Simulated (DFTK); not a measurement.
**YN in DFTK: convergence with k mesh**

Crystal: YN.

```
Y N
1.0
     0.00000    2.43850    2.43850
     2.43850    0.00000    2.43850
     2.43850    2.43850    0.00000
Y N
1 1
Direct
  0.00000 0.00000 0.00000
  0.50000 0.50000 0.50000
```

- Program: DFTK 0.8.2
- Task: convergence study
- Functional: PBEsol
- Potentials or basis: SG15 1.2 (PBE)
- Cutoff: 1225 eV
- k mesh: 1 × 1 × 1
- Occupations: fermi-dirac, width 0.02 eV
- Spin: no spin polarisation

These are the settings of the first run; the series varies k mesh, with any setting tied to it.

Hardware: 1 thread of Intel(R) Xeon(R) 6975P-C (Granite Rapids), on a shared host.

Question: The values tried are 1 × 1 × 1, 3 × 3 × 3, 4 × 4 × 4, 5 × 5 × 5, 7 × 7 × 7, 8 × 8 × 8, 10 × 10 × 10, 12 × 12 × 12, loosest first. From which on does the gap on the mesh stay within 0.01 eV of the tightest run that finished?

Answer: From 8 × 8 × 8 on.

```csv
k mesh,"energy less the tightest run, at zero smearing (meV/atom)",pressure (GPa),gap on the mesh (eV),SCF cycles
1 × 1 × 1,7440.02,61.01,-,29
3 × 3 × 3,112.52,0.73,0.419,11
4 × 4 × 4,32.83,-0.83,0.040,13
5 × 5 × 5,12.43,-0.98,0.239,11
7 × 7 × 7,2.53,-1.26,0.170,12
8 × 8 × 8,1.25,-1.33,0.076,11
10 × 10 × 10,0.29,-1.37,0.079,12
12 × 12 × 12,0.00,-1.38,0.080,11
```

Against the tightest run, the energy stays within 1 meV/atom from 10 × 10 × 10 on; the pressure stays within 0.1 GPa from 8 × 8 × 8 on. Meshes of other sizes hit other points, so gaps and Fermi surfaces needn't settle smoothly. The tightest run that finished is the yardstick and may itself not be fully converged.

Caveat, for the tightest run too: the potentials were made for another functional, which shifts forces and pressure.

Run times: 8 timed runs behind this needed 9 to 86 s of wall time each (median 27 s), on one thread of Intel Xeon 6975P-C (Granite Rapids). Launch command: `julia --threads=1 run.jl`. The machines were shared with other jobs, which can slow a run.
